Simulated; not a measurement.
# CaP2Pd2: a single-point run

Aim: a sound single-point run of CaP2Pd2. The structure is shown as the input types it.

Program: an electronic-structure code. Level of theory: DFT, r2SCAN, all-electron LAPW, scalar-relativistic. These are calculated values, not measurements.

## 1. The system as given

It takes space group I4/mmm (No. 139, tetragonal). The conventional cell has a = 4.155 Å, b = 4.155 Å, c = 9.671 Å, α = 90.00°, β = 90.00°, γ = 90.00°. Around Ca (site symmetry 4/mmm) lie 8 P at 3.13 Å and 8 Pd at 3.19 Å. P (site symmetry 4mm) is surrounded by 1 P at 2.16 Å and 4 Pd at 2.47 Å and 4 Ca at 3.13 Å. Pd (site symmetry -4m2) has 4 P at 2.47 Å as nearest neighbours.

As a file:

```cif
data_structure
_symmetry_space_group_name_H-M 'I4/mmm'
_symmetry_Int_Tables_number 139
_cell_length_a 4.1555
_cell_length_b 4.1555
_cell_length_c 9.6707
_cell_angle_alpha 90.000
_cell_angle_beta 90.000
_cell_angle_gamma 90.000
_cell_volume 166.99
loop_
_atom_site_label
_atom_site_type_symbol
_atom_site_symmetry_multiplicity
_atom_site_Wyckoff_symbol
_atom_site_fract_x
_atom_site_fract_y
_atom_site_fract_z
_atom_site_occupancy
Ca1 Ca 2 a 0.00000 0.00000 0.00000 1
P1 P 4 e 0.50000 0.50000 0.11190 1
Pd1 Pd 4 d 0.00000 0.50000 0.25000 1
```

## 2. Input and run

input.yaml reads:

```yaml
crystal:
  lattice:
    - [-2.0777256697, 2.0777256697, 4.8353414836]
    - [2.0777256697, -2.0777256697, 4.8353414836]
    - [2.0777256697, 2.0777256697, -4.8353414836]
  atoms:
    - { symbol: Ca, position: [0.0, 0.0, 0.0] }
    - { symbol: P, position: [0.61189868, 0.61189868, 0.0] }
    - { symbol: P, position: [0.38810132, 0.38810132, 0.0] }
    - { symbol: Pd, position: [0.75, 0.25, 0.5] }
    - { symbol: Pd, position: [0.25, 0.75, 0.5] }
kpoints:
  mp_grid: { grid: [10, 10, 10] }
  band_path:
    path:
      - [0.0, 0.0, 0.0]
      - [0.0, 0.0, 0.5]
      - [0.25, 0.25, 0.25]
      - [0.0, 0.5, 0.0]
      - [0.0, 0.0, 0.0]
      - [0.5, 0.5, -0.5]
      - [0.2961596087, 0.7038403913, -0.2961596087]
      - [-0.2961596087, 0.2961596087, 0.2961596087]
      - [0.0, 0.0, 0.0]
    npoints: 14
scf:
  occupations: { method: fermi_dirac, width: 0.03 }
  max_iter: 1
hamiltonian:
  xc: r2scan
  pseudopotentials: { kind: all_electron, lapw: { basis_error: 0.001 } }
output:
  forces: true
  stress: true
  eigenvalues: true
  populations: true
```

Started as:

```sh
> dft run input.yaml --threads 2 --pin off --max-ram 6144MiB --backend cpu --events-out ev --progress --plain --runs-dir out
```

Output:

```text
Ca: projections on atomic orbitals take those of the free atom 1s2 2s2 2p6 3s2 3p6 4s2, of charge +0.00 (hamiltonian.pseudopotentials.projection_atoms)
P: projections on atomic orbitals take those of the free atom 1s2 2s2 2p6 3s2 3p3, of charge +0.00 (hamiltonian.pseudopotentials.projection_atoms)
Pd: projections on atomic orbitals take those of the free atom 1s2 2s2 2p6 3s2 3p6 3d10 4s2 4p6 4d10, of charge +0.00 (hamiltonian.pseudopotentials.projection_atoms)
LAPW: plane waves up to 8.281 Å⁻¹, error target 1.0e-3 eV per atom; small_component_spin mean_spin; P in spheres of 1.082 Å, 13 of its electrons in bands, Dirac shells []; Ca in spheres of 1.388 Å, 16 of its electrons in bands, Dirac shells []; Pd in spheres of 1.388 Å, 28 of its electrons in bands, Dirac shells []
Engine: dft
Pseudopotentials: kind: all_electron
Pseudopotential: Ca, LAPW, valence charge 16, Koelling and Harmon's equation, gaussian nucleus
Pseudopotential: P, LAPW, valence charge 13, Koelling and Harmon's equation, gaussian nucleus
Pseudopotential: Pd, LAPW, valence charge 28, Koelling and Harmon's equation, gaussian nucleus
Functional definition: r2SCAN
  parameter k0 = 0.174
  parameter k1 = 0.065
  parameter a1 = 4.9479
  exchange = r2scan_x(k0 = k0, k1 = k1, a1 = a1)
  correlation = r2scan_c
Crystal: 5 atoms, lattice volume = 83.496 Å³
Basis set: ecut = 261.298505431004 eV, 825 PW (Γ), FFT grids on a1+a3, a2+a3, a3, exchange–correlation at level 3
Bands: 59, of which v1, the nominal top of the filled ones, is band 49 counted from 1 (48 counted from 0)
Symmetry: 16 space group operations
Space group: I4/mmm (ITA 139), of the structure as read, at distance tolerance 4.4e-5 Å
k-points: 102 of 1000
Non-local potential: Ca, projectors of the file, none
Non-local potential: P, projectors of the file, none
Non-local potential: Pd, projectors of the file, none
Initial density: superposition of atomic densities (chi_scale 0.1, normalization cell, long waves kept (reshape's long-wave potential 0.00 eV rms))
Initial wavefunctions: plane waves of lowest kinetic energy (no species holds an atomic orbital)
Functional: x = r2scan, c = r2scan; τ floored in thin density (d = 2e-4 eV/Å³)
iter 1 solved again at ethr=1.37e-2 eV; its pass at ethr=1.00e-1 eV (dr2=1.34e1 eV) is discarded
SCF iter   1: F=—  HF=-311807.033408 eV  |F-HF|=—  |Δ(HF+E_count)|=         —  Δρ=7.82e-2  dr2=1.35e1  dr2_τ=1.71e1  ethr=1.37e-2  ⟨swp⟩=2.0  Hψ=36493  notcnv=0
preconditioner: auto → Kerker (q_TF=auto, 2.802 Å⁻¹)  [metal: Δε(μ)=0.004 eV  Ē_g=7.960 eV  σ=0.030 eV  W_gap=0.03  n_scr=32 (ndim 8)  ℏωp=23.0 eV  f_vac=0.000  D(μ)=4.12/eV (n_scr^D=32)]
Error: did not converge after 1 iterations: onsite_residual = 2.76e1 (threshold 1.00e-7), under the density mixer `msr1`, which `scf.mixing.algorithm: auto` chose by the deck's other keys (type `scf.mixing.algorithm: msr1` to keep it); raise `scf.max_iter`, which need not help a stalled SCF, or adjust the mixing (`scf.mixing`) or, under a smearing, its width (`scf.occupations.width`, in either direction: another width is another result); this SCF holds its density and magnetisation to the symmetry operations that it keeps, and cannot end on a state that breaks one of them: if the state sought breaks one, re-run with `crystal.symmetry.detect: false`, without `crystal.symmetry.time_reversal: true`, on a non-collinear deck whose state breaks time reversal, with `crystal.symmetry.time_reversal: false` beside it (there exact exchange or a DFT+U term alone can polarise the run; a magnetic state wants starting moments), where the deck allows it (that run may end on another state, and need not converge either) — the other mixer that `auto` picks from is left to try (`scf.mixing.algorithm: broyden`); it can need more iterations, either can converge an SCF that the other leaves open, and the two can end on different states; the input reference at `scf.mixing.algorithm` says more, and from which start to try it
```

Wall time 10 s (2 threads of Arm Neoverse V2, shared host).

## 3. Reading the log

The SCF did not converge in 1 cycle. The density residual dr2 stood at 13.5 eV (threshold 1.0e-7). The test that failed last is that of the onsite residual, at 27.6. Its numbers are not properties of the system.

In the input, scf.max_iter is 1. The limit on iterations ended the loop before it was done.

Remedy: delete scf.max_iter (the default then holds).

## 4. Second try

Other changes include output requests.

input.yaml: that of step 2 with these lines changed.

```diff
@@ -27,3 +27,2 @@
   occupations: { method: fermi_dirac, width: 0.03 }
-  max_iter: 1
 hamiltonian:
@@ -35,2 +34,4 @@
   eigenvalues: true
+  fatbands: true
   populations: true
+  dos: { projected: true, de: 0.2, e_range: [-14, 8] }
```

Started as:

```sh
> dft run input.yaml --threads 2 --pin off --max-ram 6144MiB --backend cpu --events-out ev --progress --plain --runs-dir out
```

From the output:

```text
[...]
Basis set: ecut = 261.298505431004 eV, 825 PW (Γ), FFT grids on a1+a3, a2+a3, a3, exchange–correlation at level 3
[...]
k-points: 102 of 1000
[...]
SCF iter   1: F=—  HF=-311807.033200 eV  |F-HF|=—  |Δ(HF+E_count)|=         —  Δρ=7.82e-2  dr2=1.35e1  dr2_τ=1.71e1  ethr=1.37e-2  ⟨swp⟩=2.0  Hψ=36493  notcnv=0
preconditioner: auto → Kerker (q_TF=auto, 2.802 Å⁻¹)  [metal: Δε(μ)=0.004 eV  Ē_g=7.960 eV  σ=0.030 eV  W_gap=0.03  n_scr=32 (ndim 8)  ℏωp=23.0 eV  f_vac=0.000  D(μ)=4.12/eV (n_scr^D=32)]
SCF iter   2: F=—  HF=-311806.579613 eV  |F-HF|=—  |Δ(HF+E_count)|=   4.54e-1  Δρ=3.57e-2  dr2=1.96e0  dr2_τ=4.82e1  ethr=1.37e-2  ⟨swp⟩=3.0  Hψ=17207  notcnv=0
[...]
SCF iter  12: F=—  HF=-311802.190167 eV  |F-HF|=—  |Δ(HF+E_count)|=   2.22e-8  Δρ=5.03e-6  dr2=3.15e-8  dr2_τ=1.90e-7  ethr=1.49e-10  ⟨swp⟩=2.0  Hψ=17357  notcnv=0
SCF iter  13: F=-311802.190167 eV  HF=-311802.190167 eV  |F-HF|=4.19e-9  |Δ(HF+E_count)|=   1.92e-9  Δρ=1.70e-6  dr2=3.10e-9  dr2_τ=1.50e-8  ethr=3.21e-11  ⟨swp⟩=2.3  Hψ=17390  notcnv=0
[...]
SCF converged after 13 iterations
Free energy (F): -311802.190167 eV
[...]
E sigma→0 (E₀):  -311802.188141 eV
[...]
Fermi energy:    15.084657 eV
[...]
  P = ⅓ Tr σ = -0.2323 GPa (-2.323 kbar)
[...]
```

It took 2 min on 2 threads of Arm Neoverse V2, shared host.

Residuals of both tries. The quantity is the density residual dr2, in eV.

```csv
cycle,first try,second try
1,13.5,13.5
2,-,1.96
3,-,0.197
4,-,0.145
5,-,0.0254
6,-,0.00372
8,-,3.8e-4
9,-,4.3e-5
10,-,1.6e-6
11,-,1.5e-7
12,-,3.1e-8
13,-,3.1e-9
```

## 5. Results

| quantity | value |
| --- | --- |
| first try | not converged, 1 SCF cycle |
| cause | too low a cap on iterations |
| second try | converged, 13 SCF cycles |
| total energy | -311802.1902 eV |
| pressure | -0.23 GPa |
| gap on the mesh | none (metal on this mesh) |
| largest force | 0.046 eV/Å |

What this shows: The mended input goes through in 13 SCF cycles. The largest force in the second run is 0.046 eV/Å, so the atoms are close to their relaxed places.
